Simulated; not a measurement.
BPO₄: levels and charges under dearer methods

A database entry relaxed whole under r2SCAN at zero pressure (I-4, No. 82):

```yaml
crystal:
  lattice:
    - [-2.17572, 2.17572, 3.32959]
    - [2.17572, -2.17572, 3.32959]
    - [2.17572, 2.17572, -3.32959]
  atoms:
    - { symbol: B, position: [0.75000, 0.25000, 0.50000] }
    - { symbol: P, position: [0.00000, 0.00000, 0.00000] }
    - { symbol: O, position: [0.38551, 0.26536, 0.39710] }
    - { symbol: O, position: [0.73464, 0.13174, 0.12014] }
    - { symbol: O, position: [0.86826, 0.98841, 0.60290] }
    - { symbol: O, position: [0.01159, 0.61449, 0.87986] }
```

Its volume is 10.51 Å³ an atom, +1.2 % against the entry's 10.38, which is old or was flagged in a check.

Single points on this cell with plane-wave PAW DFT (r2SCAN 500 eV, hybrids 420 eV; fermi-dirac occupations of width 0.020 eV; no moments): r2SCAN on a 8×8×8 Γ-centred mesh; HSE06 on a 4×4×4 Γ-centred mesh; PBE0 on a 4×4×4 Γ-centred mesh.

Question: What does each level give for gap and charges?

Answer: The runs give:

```json
{"level": "r2SCAN", "gap (eV), or kind": "8.25", "pressure (GPa)": "0.0", "Bader charge of B (e)": "+2.47", "Bader charge of P (e)": "+3.93", "Bader charge of O (e)": "-1.60"}
{"level": "HSE06", "gap (eV), or kind": "9.51", "pressure (GPa)": "-0.7", "Bader charge of B (e)": "+2.45", "Bader charge of P (e)": "+3.92", "Bader charge of O (e)": "-1.59"}
{"level": "PBE0", "gap (eV), or kind": "10.29", "pressure (GPa)": "-0.8", "Bader charge of B (e)": "+2.45", "Bader charge of P (e)": "+3.92", "Bader charge of O (e)": "-1.59"}
```

Under r2SCAN the gap is 8.25 eV, over mesh and band path. HSE06 moves it by +1.26 eV and PBE0 by +2.03 eV; PBE0 keeps its exact exchange at long range, which widens the gap over HSE06's by 0.77 eV on their common mesh.

Caveats: the relaxation kept the start's symmetry; HSE06 is read on its mesh and at the zone's corners, PBE0 on its mesh alone; hybrid pressures are good to a few tenths of a GPa; pressure is positive in compression.

Cost: 4 timed runs behind this (inputs of 6 atoms) took 16 to 37 s of wall time each, on 2 threads of AMD EPYC 9R45 (Zen 5). Launch command: `dft run input.yaml --threads 2 --pin off --max-ram 5632MiB --backend cpu --events-out ev --progress --plain --runs-dir out`. The hosts were shared, and the program was a development build.
